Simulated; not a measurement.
**Sr3SnO: calculated against measured nuclear parameters**

Cell of run 1: an entry of the Crystallography Open Database (COD), taken as it stands.

```
Sr Sn O
1.0
     5.12000    0.00000    0.00000
     0.00000    5.12000    0.00000
     0.00000    0.00000    5.12000
Sr Sn O
3 1 1
Direct
  0.00000 0.50000 0.50000
  0.50000 0.00000 0.50000
  0.50000 0.50000 0.00000
  0.00000 0.00000 0.00000
  0.50000 0.50000 0.50000
```

Atoms are numbered from 1 in the order listed; like atoms form one site, named after its first atom.

All runs are DFT with the program (plane waves and PAW, scalar-relativistic unless spin–orbit coupling is named, Γ-centred meshes, Fermi–Dirac smearing) in this cell.

Run 1: PBE, atoms as given; 420 eV, 9×9×9 k-points, smearing 0.05 eV.
Run 2: r2SCAN, at the relaxed atoms; 500 eV, 9×9×9 k-points, smearing 0.05 eV.

Relaxed positions (PBE, cell held):

```
CELL_PARAMETERS angstrom
5.12000 0.00000 0.00000
0.00000 5.12000 0.00000
0.00000 0.00000 5.12000
ATOMIC_POSITIONS crystal
Sr 0.00000 0.50000 0.50000
Sr 0.50000 0.00000 0.50000
Sr 0.50000 0.50000 0.00000
Sn 0.00000 0.00000 0.00000
O 0.50000 0.50000 0.50000
```

Isomer shifts come from the density at the nucleus and a line fitted to measured compounds for each functional, which can include this one (rms miss 0.12 mm/s for PBE, 0.14 mm/s for r2SCAN); BaSnO₃ and SnO₂ share their zero in that fit.

Problem. Give isomer shift of Sn-119 for each run, and set them against experiment.

Solution. 

```
              quantity  unit  measured  run 1  run 2
isomer shift of Sn-119  mm/s      1.82   1.71   1.68
```

For the isomer shift of Sn-119, the closest is run 1 (-0.11 mm/s), the farthest run 2 (-0.14 mm/s).

**Where the measured values come from.**

“Negative ionic states of tin in the oxide superconductor Sr3-xSnO revealed by M\"ossbauer spectroscopy”, 2019, arxiv:1911.12934 reports, for a powder: isomer shift of Sn-119 1.82 ± 0.01 mm/s at 300 K against BaSnO₃. On the isomer shift of Sn-119: nearly stoichiometric sample, actual Sr content not measured; uncertainty is the expected accuracy, not the fit error.

The runs hold the atoms at rest, while the measurements include thermal motion.

In runs 1, 2 there is no gap above 0.1 eV, so the gradients can move by 10 % or more with the k-mesh.

Run times: of two timed runs behind this (inputs of 5 atoms), the shorter took 2 s of wall time and the longer 4.1 s, on 4 threads of Intel Xeon 6975P-C (Granite Rapids). Launch command: `dft run input.yaml --threads 4 --pin off --max-ram 10240MiB --backend cpu --events-out ev --progress --plain --runs-dir out`. The hosts were shared, and the program was a development build.
